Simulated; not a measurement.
## TiTe2: the effect of functional

The system is TiTe2.

```
Te Ti
1.0
     3.82670    0.00000    0.00000
    -1.91335    3.31402    0.00000
     0.00000    0.00000    6.58351
Te Ti
2 1
Cartesian
  0.0000 2.2093 4.8534
  1.9134 1.1047 1.7301
  0.0000 0.0000 0.0000
```

The cell isn't the ideal one: volume scaled by 1.04.

Alike in all runs:

```yaml
Program: an electronic-structure code
Task: single point
Potentials_or_basis: all-electron LAPW, scalar-relativistic
Cutoff: 215 eV (chosen from the basis error)
Basis_error_allowed: 0.002 eV/atom
k_mesh: 8 × 8 × 4
Occupations: fermi-dirac, width 0.05 eV
Spin: no spin polarisation
```

```csv
functional,pressure (GPa),largest force (eV/Å)
LDA,-6.1,0.61
PBEsol,?,?
r2SCAN,-1.6,0.54
```

**Question.** What does the run with functional PBEsol give?

**Answer.** Pressure -4.4 GPa; largest force 0.44 eV/Å.

Caveats: this functional lacks dispersion, which binds the layers, so the pressure and a relaxed spacing across them are unreliable (some runs).

Cost: 3 timed runs behind this (inputs of 3 atoms) took 6.6 to 9.8 s of wall time each, on 2 threads of Arm Neoverse V1 or Arm Neoverse V2. The hosts were shared, and the program was a development build.
